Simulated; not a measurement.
**YOF: stationary points along a deformation path**

Level of theory: DFT PBE, scalar-relativistic, plane waves, PAW. Cutoff 420 eV, Γ-centred 8×8×6 k-points, Gaussian smearing of 0.05 eV. No spin polarisation. Energies are free energies at this smearing, counted from the undisturbed cell; pressure is positive in compression.

Zero of the scan (relaxed at this level; it needn't be the usual structure):

```
Y O F
1.0
     3.85978    0.00000    0.00000
     0.00000    3.85978    0.00000
     0.00000    0.00000    5.49972
Y O F
2 2 2
Cartesian
  1.9299 0.0000 3.9024
  0.0000 1.9299 1.5974
  0.0000 0.0000 2.7499
  1.9299 1.9299 2.7499
  1.9299 1.9299 0.0000
  0.0000 0.0000 0.0000
```

At fixed volume and fractional coordinates, lengths along (0.000, 0.000, 1.000) are scaled against those across it; ρ is that ratio over its starting value. V = 13.656 Å³/atom. Δσ is the stress along the axis less the mean stress across it (compression positive).

| ρ | ΔE (meV/atom) | Δσ (GPa) | space group |
| --- | --- | --- | --- |
| 0.800 | 276.7 | 45.15 | P4/nmm |
| 0.850 | 144.5 | 31.80 | P4/nmm |
| 0.920 | 37.7 | 15.94 | P4/nmm |
| 0.960 | 9.1 | 7.78 | P4/nmm |
| 1.000 | 0.0 | 0.00 | P4/nmm |
| 1.050 | 13.0 | -9.43 | P4/nmm |
| 1.100 | 50.2 | -18.76 | P4/nmm |
| 1.200 | 188.7 | -37.63 | P4/nmm |
| 1.300 | 403.5 | -57.26 | P4/nmm |

How does the stress give the slope of the energy, and where is the energy stationary?

Along the path d ln(length) is 2/3 d ln ρ on the axis and −1/3 d ln ρ across it, so dE/d ln ρ = −(2/3) V Δσ: the energy falls with ρ where Δσ is positive. Δσ vanishes or changes sign at ρ = 1.000 (P4/nmm), a minimum at 0.0 meV/atom. Pairs of stationary points between two samples would go unseen, and could change a minimum read from distant neighbours into a maximum.

Integrate that slope from ρ = 1 to 0.850 by the trapezoid rule.

With V/N in Å³ and 1 eV/Å³ = 160.2 GPa the slopes at ρ = 1.000, 0.960, 0.920, 0.850 are 0, -442, -906, -1807 meV/atom per unit of ln ρ. The steps add 9.0 + 28.7 + 107.3 = 145.0 meV/atom, against 144.5 from the energies; the trapezoid rule misses the curvature of the slope within each step.

Forces appear on the atoms along this scan, and letting them relax would lower the energy and soften the response.

Cost: 9 runs of about 0.58 core-minutes in all, on Intel Xeon 6975P-C (Granite Rapids) (shared hosts).